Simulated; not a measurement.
**TaNi3 under changes of volume**

One of the cells (12.033 Å³/atom); the others are scaled copies at fixed shape and fractional positions:

```
CELL_PARAMETERS angstrom
0.00000 2.55115 3.70454
2.54639 0.00000 3.70454
2.54639 2.55115 0.00000
ATOMIC_POSITIONS crystal
Ta 0.00000 0.00000 0.00000
Ni 0.75000 0.75000 0.75000
Ni 0.25000 0.25000 0.25000
Ni 0.50000 0.50000 0.50000
```

The cell comes from a database or a generator and needn't be the stable form of this composition.

| Quantity | Value |
| --- | --- |
| Program | unnamed code |
| Functional | PBEsol |
| Potentials or basis | built-in PAW |
| Cutoff | 420 eV (not typed: the program's choice for these potentials) |
| k mesh | 8 × 8 × 8 |
| Occupations | fermi-dirac, width 0.05 eV |
| Spin | collinear spin, ferromagnetic start |
| Starting moments | [0.0, 1.0, 1.0, 1.0] μB |

```csv
volume (Å³/atom),energy over the lowest point (meV/atom),pressure (GPa)
11.311,23.82,14.0
11.551,7.52,7.9
11.792,0.00,2.3
12.033,?,?
12.273,7.69,-7.0
12.514,21.34,-11.0
12.755,40.61,-14.5
```

**Question.** What does the run at 12.033 Å³/atom give?

**Answer.** Energy over the lowest point 0.34 meV/atom; pressure -2.6 GPa.

Worked out: A Birch-Murnaghan fit of order 3 (a polynomial in V^(-2/3)) to the other rows has its minimum at 11.90 Å³/atom with B0 = V·E''(V) = 246 GPa and B' = 4.6 at fixed shape and positions, which overstates the stiffness. It gives 0.34 meV/atom at 12.033 Å³/atom, against the run's 0.34, and -dE/dV = -2.7 GPa, against -2.6.

Energies are extrapolated to zero smearing.

Caveats: the PAW data sets come from PBE, with cores solved anew for the run's functional, which leaves a small shift of forces and pressure; the starting moments weren't kept.

Time and hardware: 7 timed runs behind this (PBEsol single point; inputs of 4 atoms) took 30 to 40 s of wall time each (median 32 s), on one thread of Intel Xeon at 2.3 GHz. Launch command: `dft run input.yaml --threads 1 --pin off --max-ram 3584MiB --backend cpu --events-out ev --progress --plain --runs-dir out`. The hosts were shared, and the program was a development build.
